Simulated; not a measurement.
## GaAs (F-43m), symmetry broken, then relaxed

Computed with DFT r2SCAN, scalar-relativistic, plane waves, PAW. Cutoff 500 eV, Γ-centred 6×6×8 k-points, Gaussian smearing of 0.05 eV. No spin polarisation. Energies are free energies at this smearing, counted from the undisturbed cell; pressure is positive in compression.

The undisturbed cell (relaxed at this level):

```
Ga As
1.0
     0.00000   -2.83320   -2.83320
    -2.83320    0.00000   -2.83320
     2.83320    2.83320   -5.66641
Ga As
2 2
Cartesian
  0.0000 0.0000 0.0000
  0.0000 0.0000 -5.6664
  1.4166 1.4166 -7.0830
  -1.4166 -1.4166 -7.0830
```

The atoms are displaced (Å, in the unstrained cell):

```tsv
atom	ux	uy	uz
Ga1	-0.033	-0.041	-0.053
Ga2	0.098	0.124	0.160
As3	-0.033	-0.041	-0.053
As4	-0.033	-0.041	-0.053
```

Cell and atoms are then relaxed.

Question: Does the relaxation return to the undisturbed structure?

Answer: Yes (up to a choice of domain or origin): same space group and volume, and an energy 0.0 meV/atom from it. The disturbance itself cost 76.9 meV/atom. The final space group reads F-43m (tolerance 0.05 Å) and the volume changes by 0.05 %.

Final structure:

```
Ga As
1.0
     0.00061   -2.83472   -2.83489
    -2.83468    0.00047   -2.83475
     2.83001    2.82964   -5.66530
Ga As
2 2
Direct
  0.00033 0.00022 0.99990
  0.49969 0.49981 0.49992
  0.37529 0.37515 0.87511
  0.87470 0.87481 0.37508
```

The relaxation, step by step (energy from the first step; small jumps at an unchanged geometry come where the plane waves are selected anew for the new cell):

| step | ΔE (meV/atom) | largest force component (eV/Å) | pressure (GPa) |
| --- | --- | --- | --- |
| 1 | 0.0 | 1.504 | 0.99 |
| 2 | -72.2 | 0.172 | 0.97 |
| 3 | -75.1 | 0.138 | -0.72 |
| 4 | -76.9 | 0.003 | -0.02 |
| 5 | -76.9 | 0.003 | -0.02 |

Wall-clock times with 4 atoms in the input, where recorded: r2SCAN single point (2 runs), 44 to 61 s each; r2SCAN cell relaxation, 5.5 min. They ran on one thread of Intel Xeon Platinum 8488C (Sapphire Rapids). Launch command: `dft run input.yaml --threads 1 --pin off --max-ram 2560MiB --backend cpu --events-out ev --progress --plain --runs-dir out`. This isn't a like-for-like benchmark. The hosts were shared with other jobs. The program was a development build.
